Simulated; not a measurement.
A 12-atom cell of CsCu2I3 started from a crystallographic database was relaxed with 3 functionals in a plane-wave code, cell and atoms free, the symmetry of the start kept (meshes: PBE 4×4×4, r2SCAN 4×4×4, PBEsol 4×4×4). Calculated for a static, non-magnetic cell.

The PBEsol result:
```
Cs Cu I
1.0
     5.02176   -6.53658    0.00000
     5.02176    6.53658    0.00000
     0.00000    0.00000    6.09711
Cs Cu I
2 4 6
Direct
  0.33751 0.66249 0.25000
  0.66249 0.33751 0.75000
  0.87035 0.87035 0.00000
  0.12965 0.12965 0.50000
  0.12965 0.12965 0.00000
  0.87035 0.87035 0.50000
  0.87096 0.12904 0.25000
  0.12904 0.87096 0.75000
  0.83824 0.60719 0.25000
  0.16176 0.39281 0.75000
  0.60719 0.83824 0.75000
  0.39281 0.16176 0.25000
```

The symmetry is Cmcm (No. 63, orthorhombic); conventional cell a = 10.044 Å, b = 13.073 Å, c = 6.097 Å, 33.36 Å³ an atom. Cs is surrounded by 10 I at 3.83–4.27 Å; Cu is surrounded by 1 Cu at 2.60 Å and 4 I at 2.61–2.62 Å; I is surrounded by 4 Cu at 2.62 Å and 2 Cs at 4.09 Å; I is surrounded by 2 Cu at 2.61 Å and 4 Cs at 3.83–4.27 Å.

**Question.** Order the functionals by the relaxed volume, smallest first.
A. PBE
B. r2SCAN
C. PBEsol

**Answer.** C (33.36 Å³/atom), B (35.78 Å³/atom), A (37.46 Å³/atom).

**Question.** How does the cell change with r2SCAN?

**Answer.** a = 10.112 Å, b = 13.438 Å, c = 6.320 Å; the volume differs by +7.3 % from PBEsol's. Cs is surrounded by 10 I at 3.95–4.34 Å; Cu is surrounded by 1 Cu at 2.60 Å and 4 I at 2.64–2.65 Å; I is surrounded by 4 Cu at 2.65 Å and 2 Cs at 4.24 Å (further sites aren't listed).

**Question.** What lattice does PBE give?

**Answer.** a = 10.192 Å, b = 13.733 Å, c = 6.423 Å; the volume differs by +12.3 % from PBEsol's. Cs is surrounded by 10 I at 4.02–4.41 Å; Cu is surrounded by 1 Cu at 2.64 Å and 4 I at 2.66–2.67 Å; I is surrounded by 4 Cu at 2.67 Å and 2 Cs at 4.35 Å (further sites aren't listed).

**Question.** Held at the r2SCAN cell, what mean stress does PBE find, and does its sign point to its own minimum?

**Answer.** Yes. PBE +0.75 GPa, and its relaxed volume is +4.7 % from r2SCAN's. Compression counts positive, so a positive stress asks for a larger cell.

Wall time of the runs with 12 atoms in the input: PBE band structure, 27 s; PBEsol relaxation, 76 s; PBE relaxation, 95 s; r2SCAN relaxation, 99 s. They ran on 4 threads of Intel Xeon 6975P-C (Granite Rapids). Launch command: `dft run input.yaml --threads 4 --pin off --max-ram 7372MiB --backend cpu --events-out ev --progress --plain --runs-dir out`. Each time covers all that its run computed. The hosts were shared, and the program was a development build.
